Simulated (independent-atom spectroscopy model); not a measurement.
Calculated thin-foil intensities (RBEB ionisation, xraylib yields and rates) for an ideal detector. Only a fixed set of main lines is modelled (Kα, Kβ; from Sc Lℓ, Lη, Lα, Lβ1-4,6,15, Lγ1-3; from Gd Mα and Mβ, which are rough), and Siegbahn partners within 80 eV are merged at their weighted mean. Lines under 0.5 % are left out. Conditions: 200 keV beam, spectrum up to 20 keV.

Question: Which composition gives this spectrum?

```
energy (keV)  relative intensity
       1.041                34.9
       1.204                 4.5
       1.245                 1.7
       1.379               100.0
       1.419                42.8
       1.490                 5.9
       1.522                82.5
       1.570                21.3
       6.545                 2.2
       7.411                49.4
       7.580                0.56
       8.313                 4.0
       8.402                20.7
       8.456                0.52
       8.537                 5.4
       8.757                 8.4
       9.780                 3.7
      10.121                 2.3
      11.208                75.6
      12.494                11.3
      12.652                0.62
```

In this model the signal per atom, relative to the largest, is 0.423 for the peak at 1.041, 0.606 for the peak at 1.379, 1.00 for the peak at 1.522.

A. Na₂Yb₂Se
B. Na₂Yb₃Se₃
C. NaYbSe₂
D. Na₂Yb₃Se

Answer: C. Assignments: 1.041 Na Kα1,2, 1.204 Se Lℓ, 1.245 Se Lη, 1.379 Se Lα1,2, 1.419 Se Lβ1, 1.490 Se Lβ3,4, 1.522 Yb Mα1,2, 1.570 Yb Mβ, 6.545 Yb Lℓ, 7.411 Yb Lα1,2, 7.580 Yb Lη, 8.313 Yb Lβ4, 8.402 Yb Lβ1, 8.456 Yb Lβ6, 8.537 Yb Lβ3, 8.757 Yb Lβ2,15, 9.780 Yb Lγ1, 10.121 Yb Lγ2,3, 11.208 Se Kα1,2, 12.494 Se Kβ1,3, 12.652 Se Kβ2. Intensity over signal per atom gives Na 34.9/0.423 ≈ 82, Se 100.0/0.606 ≈ 160, Yb 82.5/1.00 ≈ 82, in the ratio 1 : 2 : 1.
